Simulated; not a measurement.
TiW:

```
W Ti
1.0
     1.59373   -2.25463    0.00000
     1.59373    2.25463    0.00000
     0.00000    0.00000    4.46812
W Ti
1 1
Direct
  0.50000 0.50000 0.50000
  0.00000 0.00000 0.00000
```

The cell comes from a database or a generator and needn't be the stable form of this composition.

Program: an electronic-structure code. Alike in all runs: task band structure; level PBEsol; cell as given; smearing fermi-dirac 0.05 eV; basis error allowed 0.001 eV/atom. Hardware: 1 thread of Intel(R) Xeon(R) Processor @ 2.50GHz (Skylake/Cascade Lake), with other jobs on the host.

Question: Order these runs on this cell by their wall time, lowest first.
A. potentials or basis all-electron LAPW, non-relativistic; spin off; k mesh 10 × 10 × 6; cutoff (eV) 275
B. potentials or basis all-electron LAPW, relativistic spinors; spin SOC, no magnetisation; k mesh 8 × 8 × 4; cutoff (eV) 282
C. potentials or basis all-electron LAPW, scalar-relativistic; spin off; k mesh 8 × 8 × 4; cutoff (eV) 281

Answer: C (64 s), A (130 s), B (450 s).

Caveats: the k mesh is thin for a metal, which can move the energy by tens of meV per atom (some runs); relativity is left out, which matters for the heavier elements (some runs).
